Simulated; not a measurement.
Polymorphs of BaTe

Level of theory: DFT PBE, scalar-relativistic, plane waves, PAW. Settings: cutoff 420 eV, Γ-centred meshes no coarser than 0.19 Å⁻¹ for metals and 0.3 Å⁻¹ for insulators (2π included), Gaussian smearing.

Temperature and zero-point effects are left out. Only the structures computed here compete, so a lower one can exist. Spin–orbit coupling is left out. No run is spin-polarised.

```
#   started from      space group  atoms  V (Å³/atom)  ΔE (meV/atom)  gap on mesh (eV)
1  database cell  Fm-3m (No. 225)      2         44.1              0              1.66
2  database cell  Pm-3m (No. 221)      2         38.2            165              0.86
```

The lowest structure: Space group Fm-3m (No. 225), cubic, a = 7.065 Å. Ba is coordinated by 6 Te at 3.53 Å; Te is coordinated by 6 Ba at 3.53 Å. Its energy against the elements is -1.820 eV/atom. Energies over the elements count from the lowest elemental structures computed at the same level, with no empirical corrections.

```
Ba Te
1.0
     0.00000    3.53226    3.53226
     3.53226    0.00000    3.53226
     3.53226    3.53226    0.00000
Ba Te
1 1
Direct
  0.00000 0.00000 0.00000
  0.50000 0.50000 0.50000
```

The second: Space group Pm-3m (No. 221), cubic, a = 4.245 Å. Ba is coordinated by 8 Te at 3.68 Å and 6 Ba at 4.24 Å; Te is coordinated by 8 Ba at 3.68 Å and 6 Te at 4.24 Å.

Q: At what pressure would number 2, the only denser structure, take over if both were incompressible?

A: ΔE/ΔV is 165 meV/atom over 44.07 − 38.24 Å³/atom, about 4.5 GPa. This crude estimate ignores compression.

Timing: 12 of the runs behind this took 2 s to 2.8 min of wall time each (median 10 s), on 1 to 4 threads of various Arm Neoverse and Intel Xeon processors (where recorded). Launch command of the longest: `dft run input.yaml --threads 1 --pin off --max-ram 3072MiB --backend cpu --events-out ev --progress --plain --runs-dir out`. Some hosts were shared with other jobs. The program was a development build.
